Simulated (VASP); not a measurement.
# CsI (Fm-3m) in VASP: further runs

One crystal, CsI, is run at these levels: PBE, r2SCAN+D4, r2SCAN; tasks: single point.

Program: VASP 6.6.1. These are calculated values, not measurements. Logs are shortened: lines on timing, memory, paths and dates and some standing lists are left out, and cuts for length are marked.

## (1) The structure

It takes space group Fm-3m (No. 225, cubic). Conventional cell: a = 7.810 Å, b = 7.810 Å, c = 7.810 Å, α = 90.00°, β = 90.00°, γ = 90.00°. Cs (site symmetry m-3m) is surrounded by 6 I at 3.91 Å. Around I (site symmetry m-3m) lie 6 Cs at 3.91 Å.

The cell comes from a database or a generator and needn't be the stable form of this composition.

## (2) Single point, PBE

The input, INCAR:

```
SYSTEM = CsI
PREC = Accurate
ENCUT = 520
EDIFF = 1E-6
ISMEAR = -1
SIGMA = 0.04
LREAL = .FALSE.
LASPH = .TRUE.
NELM = 60
ALGO = Fast
ISIF = 2
LWAVE = .FALSE.
LCHARG = .TRUE.
GGA = PE
LELF = .TRUE.
LVHAR = .TRUE.
NBANDS = 15
```

The input, KPOINTS:

```
Automatic mesh
0
G
  2 2 2
  0 0 0
```

The input, POSCAR:

```
CsI
1.0
    0.0000000000      3.9050812520      3.9050812520
    3.9050812520      0.0000000000      3.9050812520
    3.9050812520      3.9050812520      0.0000000000
Cs I
1 1
Direct
    0.0000000000      0.0000000000      0.0000000000
    0.5000000000      0.5000000000      0.5000000000
```

Potentials or basis: VASP PAW PBE potentials, release 64 (Cs_sv, I).

The run is started by

```sh
$ cat potpaw_PBE.64/Cs_sv/POTCAR potpaw_PBE.64/I/POTCAR > POTCAR
$ mpirun -np 1 vasp_std > vasp.out
```

OUTCAR:

```text
SYSTEM = CsI
   PREC = Accurate
   ENCUT = 520
   EDIFF = 1E-6
   ISMEAR = -1
   LREAL = .FALSE.
   LASPH = .TRUE.
   NELM = 60
   ISIF = 2
   GGA = PE

 ion  position               nearest neighbor table
   1  0.000  0.000  0.000-
   2  0.500  0.500  0.500-

  LATTYP: Found a face centered cubic cell.
 ALAT       =     7.8101625040

  Lattice vectors:

 A1 = (   0.0000000000,   3.9050812520,   3.9050812520)
 A2 = (   3.9050812520,   0.0000000000,   3.9050812520)
 A3 = (   3.9050812520,   3.9050812520,   0.0000000000)

Analysis of symmetry for initial positions (statically):
=====================================================================
 Subroutine PRICEL returns:
 Original cell was already a primitive cell.

 Routine SETGRP: Setting up the symmetry group for a
 face centered cubic supercell.

 Subroutine GETGRP returns: Found 48 space group operations
 (whereof 48 operations were pure point group operations)
 out of a pool of 48 trial point group operations.

The static configuration has the point symmetry O_h .

Analysis of symmetry for dynamics (positions and initial velocities):
=====================================================================
 Subroutine PRICEL returns:
 Original cell was already a primitive cell.

 Routine SETGRP: Setting up the symmetry group for a
 face centered cubic supercell.

 Subroutine GETGRP returns: Found 48 space group operations
 (whereof 48 operations were pure point group operations)
 out of a pool of 48 trial point group operations.

The dynamic configuration has the point symmetry O_h .

 Subroutine INISYM returns: Found 48 space group operations
 (whereof 48 operations are pure point group operations),
 and found     1 'primitive' translations

----------------------------------------------------------------------------------------

                                     Primitive cell

  volume of cell :     119.1023

  direct lattice vectors                    reciprocal lattice vectors
     0.000000000  3.905081252  3.905081252    -0.128038309  0.128038309  0.128038309
     3.905081252  0.000000000  3.905081252     0.128038309 -0.128038309  0.128038309
     3.905081252  3.905081252  0.000000000     0.128038309  0.128038309 -0.128038309

  length of vectors
     5.522618869  5.522618869  5.522618869     0.221768856  0.221768856  0.221768856

  position of ions in fractional coordinates (direct lattice)
     0.000000000  0.000000000  0.000000000
     0.500000000  0.500000000  0.500000000

  ion indices of the primitive-cell ions
   primitive index   ion index
                 1           1
                 2           2

----------------------------------------------------------------------------------------

 KPOINTS: Automatic mesh

Automatic generation of k-mesh.
 Grid dimensions read from file:
 generate k-points for:    2    2    2

 Generating k-lattice:

  Cartesian coordinates                     Fractional coordinates (reciprocal lattice)
    -0.064019154  0.064019154  0.064019154     0.500000000  0.000000000  0.000000000
     0.064019154 -0.064019154  0.064019154     0.000000000  0.500000000  0.000000000
     0.064019154  0.064019154 -0.064019154     0.000000000  0.000000000  0.500000000

  Length of vectors
     0.110884428  0.110884428  0.110884428

  Shift w.r.t. Gamma in fractional coordinates (k-lattice)
     0.000000000  0.000000000  0.000000000

 Subroutine IBZKPT returns following result:
 ===========================================

 Found      3 irreducible k-points:

 Following reciprocal coordinates:
            Coordinates               Weight
  0.000000  0.000000  0.000000      1.000000
  0.500000  0.000000  0.000000      4.000000
  0.500000  0.500000  0.000000      3.000000
   k-points           NKPTS =      3   k-points in BZ     NKDIM =      3   number of bands    NBANDS=     15
   number of dos      NEDOS =    301   number of ions     NIONS =      2
   total plane-waves  NPLWV =  74088
   dimension x,y,z NGX =    42 NGY =   42 NGZ =   42
   dimension x,y,z NGXF=    84 NGYF=   84 NGZF=   84
   ions per type =               1   1
   NGX,Y,Z   is equivalent  to a cutoff of  12.64, 12.64, 12.64 a.u.
   NGXF,Y,Z  is equivalent  to a cutoff of  25.29, 25.29, 25.29 a.u.
 SYSTEM =  CsI
   PREC   = accura    normal or accurate (medium, high low for compatibility)
   ISTART =      0    job   : 0-new  1-cont  2-samecut
   ICHARG =      2    charge: 1-file 2-atom 10-const
   ISPIN  =      1    spin polarized calculation?
   LNONCOLLINEAR =      F non collinear calculations
   LSORBIT =      F    spin-orbit coupling
   LASPH  =      T    aspherical Exc in radial PAW
   ENCUT  =  520.0 eV  38.22 Ry    6.18 a.u.  10.27 10.27 10.27*2*pi/ulx,y,z
   NELM   =     60;   NELMIN=  2; NELMDL= -5     # of ELM steps
   EDIFF  = 0.1E-05   stopping-criterion for ELM
   LREAL  =      F    real-space projection
   EDIFFG = 0.1E-04   stopping-criterion for IOM
   NSW    =      0    number of steps for IOM
   IBRION =     -1    ionic relax: 0-MD 1-quasi-New 2-CG
   NFREE  =      0    steps in history (QN), initial steepest desc. (CG)
   ISIF   =      2    stress and relaxation
   ISYM   =      2    0-nonsym 1-usesym 2-fastsym
   POTIM  = 0.5000    time-step for ionic-motion
   TEBEG  =    0.0;   TEEND  =   0.0 temperature during run
   PSTRESS=    0.0 pullay stress
   NELECT =      16.0000    total number of electrons
   NUPDOWN=      -1.0000    fix difference up-down
   EMIN   =  10.00;   EMAX   =-10.00  energy-range for DOS
   EFERMI =   0.00;   METHOD = LEGACY
   ISMEAR =    -1;   SIGMA  =   0.04  broadening in eV -4-tet -1-fermi 0-gaus
   EFERMI_NEDOS =   21; number of points for ismear=-14 and -15
   IALGO  =     68    algorithm
   IMIX   =      4    mixing-type and parameters
     AMIX     =   0.40;   BMIX     =  1.00
     AMIX_MAG =   1.60;   BMIX_MAG =  1.00
  volume/ion in A,a.u.               =      59.55       401.87
  Fermi-wavevector in a.u.,A,eV,Ry     =   0.838445  1.584432  9.564767  0.702991
  Thomas-Fermi vector in A             =   1.952501
   LORBIT       =      0    0 simple, 1 ext, 2 COOP (PROOUT), +10 PAW based schemes
   GGA     = PE    functional components
   LHFCALC =     F    Hartree Fock is set to
   AEXX    =    0.0000 exact exchange contribution
   IVDW    =     0    specifies the selected vdW correction
   LEPSILON=     F    determine dielectric tensor
   LRPA    =     F    only Hartree local field effects (RPA)
 non-spin polarized calculation
 RMM-DIIS sequential band-by-band and
  energy-cutoff  :      520.00
  volume of cell :      119.10
 maximum number of plane-waves:      3250
 NGX is ok and might be reduce to    42
   NGX = 21   NGY = 21   NGZ = 21

 number of electron      15.9999997 magnetization

 Free energy of the ion-electron system (eV)
  ---------------------------------------------------
  ext. energy  EPLUGINS =         0.00000000
  ---------------------------------------------------
  free energy    TOTEN  =        -5.45767288 eV

  energy without entropy =       -5.45767288  energy(sigma->0) =       -5.45767288

 E-fermi :   0.2389     XC(G=0):  -6.7101

 val. band max:       -0.7132376732   @ k =   0.0000   0.0000   0.0000
 cond. band min:       3.1609750368   @ k =   0.0000   0.0000   0.0000
 fundamental gap:      3.8742127101
 Fermi energy:         0.2388849025

 k-point     1 :       0.0000    0.0000    0.0000
  band No.  band energies     occupation
      1     -20.7280      2.00000
      2     -10.8891      2.00000
      3      -7.5234      2.00000
      4      -7.5234      2.00000
      5      -7.5234      2.00000
      6      -0.7132      2.00000
      7      -0.7132      2.00000
      8      -0.7132      2.00000
      9       3.1610      0.00000
     10       4.9204      0.00000
     11       4.9204      0.00000
     12       4.9204      0.00000
     13       5.4674      0.00000
     14       5.4674      0.00000
     15       8.0988      0.00000

 k-point     2 :       0.5000    0.0000    0.0000
  band No.  band energies     occupation
      1     -20.7207      2.00000
      2     -10.9292      2.00000
      3      -7.5269      2.00000
      4      -7.5269      2.00000
      5      -7.4796      2.00000
      6      -1.4887      2.00000
      7      -1.0435      2.00000
      8      -1.0435      2.00000
      9       5.1299      0.00000
     10       5.6018      0.00000
     11       6.5941      0.00000
     12       6.5941      0.00000
     13       7.4897      0.00000
     14       7.4897      0.00000
     15       8.0533      0.00000

 k-point     3 :       0.5000    0.5000    0.0000
  band No.  band energies     occupation
      1     -20.7187      2.00000
      2     -10.8584      2.00000
      3      -7.6797      2.00000
      4      -7.5863      2.00000
      5      -7.5863      2.00000
      6      -1.0121      2.00000
      7      -0.8124      2.00000
      8      -0.8124      2.00000
      9       3.7433      0.00000
     10       5.1243      0.00000
     11       6.2262      0.00000
     12       6.5904      0.00000
     13       7.1531      0.00000
     14       7.5493      0.00000
     15       7.5493      0.00000

------------------------ aborting loop because EDIFF is reached ----------------------------------------

  FORCE on cell =-STRESS in cart. coord.  units (eV):
  Direction    XX          YY          ZZ          XY          YZ          ZX
  --------------------------------------------------------------------------------------
  -------------------------------------------------------------------------------------
  Total        0.2626326      0.2626326      0.2626326     -0.0000000     -0.0000000      0.0000000
  in kB        3.5329616      3.5329616      3.5329616     -0.0000000     -0.0000000      0.0000000
  external PRESSURE =       3.5329616 kB  Pullay stress =       0.0000000 kB

 VOLUME and BASIS-vectors are now :
 -----------------------------------------------------------------------------
  energy-cutoff  :      520.00
  volume of cell :      119.10
      direct lattice vectors                 reciprocal lattice vectors
     0.000000000  3.905081252  3.905081252    -0.128038309  0.128038309  0.128038309
     3.905081252  0.000000000  3.905081252     0.128038309 -0.128038309  0.128038309
     3.905081252  3.905081252  0.000000000     0.128038309  0.128038309 -0.128038309

 POSITION                                       TOTAL-FORCE (eV/Angst)
 -----------------------------------------------------------------------------------
      0.00000      0.00000      0.00000         0.000000     -0.000000     -0.000000
      3.90508      3.90508      3.90508        -0.000000      0.000000      0.000000
 -----------------------------------------------------------------------------------
    total drift:                               -0.000000     -0.000000     -0.000000

  FREE ENERGIE OF THE ION-ELECTRON SYSTEM (eV)
  ---------------------------------------------------
  free  energy   TOTEN  =        -5.4576728833 eV

  energy  without entropy=       -5.4576728833  energy(sigma->0) =       -5.45767288
```

Run time: 13 s. Hardware: 1 thread of Intel Xeon Platinum 8488C (Sapphire Rapids), shared host; peak memory 0.24 GiB.

Results:

```
Free energy            : -5.4577 eV
Pressure               : 0.4 GPa
Band gap on the k mesh : 3.87 eV, direct
```

Levels at points of the mesh, in eV from the valence-band top:
```tsv
k point	band 5	band 6	band 7	band 8	band 9	band 10	band 11	band 12
(0.00, 0.00, 0.00)	-6.81	0.00	0.00	0.00	3.87	5.63	5.63	5.63
(0.50, 0.00, 0.00)	-6.77	-0.78	-0.33	-0.33	5.84	6.31	7.31	7.31
(0.50, 0.50, 0.00)	-6.87	-0.30	-0.10	-0.10	4.46	5.84	6.94	7.30
```

Caveat: the k mesh is coarse (spacing up to 0.70 Å⁻¹), so the values aren't converged; spin-orbit coupling is left out, which moves the levels of the heavy elements.

## (3) Single point, r2SCAN+D4

POSCAR is that of step 2.

The input, INCAR.step1:

```
SYSTEM = CsI
  PREC = Accurate
  ENCUT = 520
  ISMEAR = 1
  SIGMA = 0.15
  LREAL = .FALSE.
  LASPH = .TRUE.
  NELM = 80
  NBANDS = 15
  GGA = PE
  ALGO = Normal
  EDIFF = 1E-4
  LWAVE = .TRUE.
  LCHARG = .FALSE.
```

The input, INCAR.step2:

```
SYSTEM = CsI
  PREC = Accurate
  ENCUT = 520
  EDIFF = 1E-7
  ISMEAR = 1
  SIGMA = 0.15
  LREAL = .FALSE.
  LASPH = .TRUE.
  NELM = 80
  ALGO = Normal
  ISIF = 2
  LWAVE = .FALSE.
  LCHARG = .TRUE.
  METAGGA = R2SCAN
  LMIXTAU = .TRUE.
  IVDW = 13
  VDW_S6 = 1.0
  VDW_S8 = 0.6018749
  VDW_A1 = 0.51559235
  VDW_A2 = 5.77342911
  LELF = .TRUE.
  LVHAR = .TRUE.
  NBANDS = 15
  ISTART = 1
```

The input, KPOINTS:

```
regular mesh
0
G
  6 6 6
  0 0 0
```

Potentials or basis: VASP PAW PBE potentials, release 64 (Cs_sv, I).

The run is started by

```sh
$ cat potpaw_PBE.64/Cs_sv/POTCAR potpaw_PBE.64/I/POTCAR > POTCAR
$ cp INCAR.step1 INCAR
$ mpirun -np 1 vasp_std > vasp.out
$ cp INCAR.step2 INCAR
$ mpirun -np 1 vasp_std > vasp.out
```

It took 2.6 min on 1 thread of Intel Xeon Platinum 8488C (Sapphire Rapids), shared host; peak memory 0.29 GiB.

The run converged. Its results:

```
Free energy                : -53.2179 eV
Pressure                   : -0.2 GPa
Band gap on the k mesh     : 4.45 eV, direct
Dispersion energy per atom : -0.053 eV
```

Levels at points of the mesh, in eV from the valence-band top:
| k point | band 6 | band 7 | band 8 | band 9 | band 10 | band 11 |
| --- | --- | --- | --- | --- | --- | --- |
| (0.00, 0.00, 0.00) | 0.00 | 0.00 | 0.00 | 4.45 | 6.17 | 6.17 |
| (0.50, 0.00, 0.00) | -0.76 | -0.32 | -0.32 | 6.26 | 6.81 | 7.96 |
| (0.50, 0.50, 0.00) | -0.30 | -0.10 | -0.10 | 4.86 | 6.59 | 7.68 |

Caveat: the PAW data sets were made with another functional, which shifts forces and pressure a little; spin-orbit coupling is left out, which moves the levels of the heavy elements. A k mesh can miss the band edges.

## (4) Single point, r2SCAN (volume scaled by 1.06)

The input, POSCAR:

```
CsI
1.0
    0.0000000000      3.9816709171      3.9816709171
    3.9816709171      0.0000000000      3.9816709171
    3.9816709171      3.9816709171      0.0000000000
Cs I
1 1
Direct
    0.0000000000      0.0000000000      0.0000000000
    0.5000000000      0.5000000000      0.5000000000
```

The input, INCAR.step1:

```
SYSTEM = CsI
PREC = Accurate ; ENCUT = 520
ISMEAR = 0 ; SIGMA = 0.025
LREAL = .False. ; LASPH = .True.
NELM = 60 ; NBANDS = 15
GGA = PE ; ALGO = Normal
EDIFF = 1E-4 ; LWAVE = .True.
LCHARG = .False.
```

The input, INCAR.step2:

```
SYSTEM = CsI
PREC = Accurate ; ENCUT = 520
EDIFF = 1E-6 ; ISMEAR = 0
SIGMA = 0.025 ; LREAL = .False.
LASPH = .True. ; NELM = 60
ALGO = Normal ; ISIF = 2
LWAVE = .False. ; LCHARG = .False.
METAGGA = R2SCAN ; LMIXTAU = .True.
NBANDS = 15 ; ISTART = 1
```

The input, KPOINTS:

```
Automatic mesh
0
Gamma
  6 6 6
  0 0 0
```

The run is started by

```sh
$ cat potpaw_PBE.64/Cs_sv/POTCAR potpaw_PBE.64/I/POTCAR > POTCAR
$ cp INCAR.step1 INCAR
$ mpirun -np 1 vasp_std > vasp.out
$ cp INCAR.step2 INCAR
$ mpirun -np 1 vasp_std > vasp.out
```

Wall time 99 s (1 thread of Intel Xeon Platinum 8375C at 2.90GHz (Ice Lake), shared host); peak memory 0.29 GiB.

It converged, with:

```
Free energy            : -53.1040 eV
Pressure               : -0.5 GPa
Band gap on the k mesh : 4.32 eV, direct
```

Levels at points of the mesh, in eV from the valence-band top:
| k point | band 6 | band 7 | band 8 | band 9 | band 10 | band 11 |
| --- | --- | --- | --- | --- | --- | --- |
| (0.00, 0.00, 0.00) | 0.00 | 0.00 | 0.00 | 4.32 | 6.17 | 6.17 |
| (0.50, 0.00, 0.00) | -0.68 | -0.27 | -0.27 | 6.16 | 6.67 | 7.82 |
| (0.50, 0.50, 0.00) | -0.30 | -0.10 | -0.10 | 4.92 | 6.41 | 7.59 |

Caveat: the PAW data sets were made with another functional, which shifts forces and pressure a little; spin-orbit coupling is left out, which moves the levels of the heavy elements. A k mesh can miss the band edges.

## (5) Overview

```tsv
level	cell	k mesh	smearing	mesh quality	gap on the mesh (eV)	pressure (GPa)
PBE	as given	2 × 2 × 2	fermi-dirac 0.04 eV	coarse	3.87	0.4
r2SCAN+D4	as given	6 × 6 × 6	methfessel-paxton 0.15 eV	not flagged	4.45	-0.2
r2SCAN	volume scaled by 1.06	6 × 6 × 6	gaussian 0.025 eV	not flagged	4.32	-0.5
```

Alike in all rows: task single point; potentials or basis VASP PAW PBE potentials, release 64 (Cs_sv, I); no spin polarisation; cutoff (eV) 520.

Caveats: some runs use coarse meshes; spin-orbit coupling is left out, which moves the levels of the heavy elements; the PAW data sets were made with another functional, which shifts forces and pressure a little (some runs).

Total energies depend on the potentials used, so only differences within one code and one set of settings carry meaning.
